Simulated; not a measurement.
LaOF (started from an entry of an open crystallographic database), relaxed with r2SCAN in a PAW code: space group P4/nmm (No. 129), tetragonal; a = 4.077 Å, c = 5.825 Å in the conventional setting, 16.13 Å³ an atom. La is surrounded by 4 O at 2.39 Å and 4 F at 2.63 Å; O is surrounded by 4 La at 2.39 Å; F is surrounded by 4 La at 2.63 Å. The primitive cell holds 6 atoms in 96.81 Å³. Calculated for a static, non-magnetic cell.

Computed values: HSE06 (4×4×4) gives a least gap of 6.36 eV and a least direct gap of 6.46 eV. PBEsol's static dielectric constant, on its own cell and averaged over directions, is 14.7.

Question: What is the density?

Answer: The cell holds 2 La, 2 O, 2 F: M = 2×138.905 + 2×15.999 + 2×18.998 = 347.80 u in V = 96.81 Å³. ρ = 1.66054 × M/V = 1.66054 × 347.80/96.81 = 5.966 g/cm³, for the static r2SCAN lattice.

Question: At what wavelength does absorption set in by HSE06, excitons left aside?

Answer: λ = 1239.84 eV nm/E: 195 nm for the least gap, where it needs phonons and is weak, and 192 nm for direct transitions. That lies in the ultraviolet, so by this gap the crystal is transparent to visible light.

Question: As a gate dielectric 2.5 nm thick, what equivalent oxide thickness and capacitance would it have, with 3.9 for amorphous SiO₂?

Answer: EOT = t × 3.9/κ = 2.5 × 3.9/14.7 = 0.66 nm; C/A = ε₀κ/t = 8.854 × 14.7/2.5 = 52.1 fF/µm². This takes the ideal crystal's mean κ, without interface layers; the tensor is anisotropic (11.9, 16.1, 16.1), so an oriented film differs.

Spin-orbit coupling is left out.

The meshes of the hybrids are coarse, so their gaps aren't converged to the digits shown.

Cost: 7 timed runs behind this took 3.2 s to 1.7 min of wall time each (median 23 s), on 2 threads of AMD EPYC 7R13 (Zen 3), plus one NVIDIA H100 GPU for one of the runs. Of these: PBE band structure, 4.9 s on 2 threads; PBEsol relaxation, 23 s on 2 threads; r2SCAN relaxation, 30 s on 2 threads; HSE06 single point, 1.7 min on one NVIDIA H100 GPU, with 2 threads. The times give a sense of scale, and aren't a controlled comparison. The hosts were shared, and the program was a development build.
